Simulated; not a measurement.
A run of the program is set up as follows.

input.yaml

```yaml
crystal:
  lattice:
    - [3.6230013332, 0.0, 0.0]
    - [-1.8115006666, 3.1376111925, 0.0]
    - [0.0, 0.0, 5.320356]
  atoms:
    - { symbol: Cu, position: [0.3333333333, 0.6666666667, 0.984214] }
    - { symbol: S, position: [0.6666666667, 0.3333333333, 0.891646] }
kpoints:
  mp_grid: { grid: [5, 5, 3] }
scf:
  occupations: { method: fermi_dirac, width: 0.05 }
hamiltonian:
  xc: { preset: hse06, exx: { coeff: 0.25, omega: 0.2 } }
  pseudopotentials: { kind: all_electron, datasets: crystal }
output:
  forces: true
  stress: true
```

Potentials or basis: all-electron PAW datasets made for the crystal.

Command:

```bash
$ dft run input.yaml --threads 1 --pin off --max-ram 3072MiB --backend cpu --events-out ev --progress --plain --runs-dir out
```

**Question.** Estimate the largest force.

**Answer.** 0.040 eV/Å.

**Question.** Estimate the band gap on the k mesh.

**Answer.** None (metal or under the smearing width).

Stress tensor (GPa, compression positive):
```
 1.07  0.00  0.00
 0.00  1.07  0.00
 0.00  0.00 -0.18
```

Caveat: the k mesh is coarse (spacing up to 0.40 Å⁻¹), so the values aren't converged, least of all with exact exchange; the k mesh is thin for a metal, which can move the energy by tens of meV per atom; the run has no spin polarisation.

Timing: the HSE(alpha single point behind this (2 atoms in its input) took 6.9 min of wall time on one thread of Arm Neoverse V2, with a peak memory of 0.98 GiB. The host was shared, so the time is rough. The program was a development build.
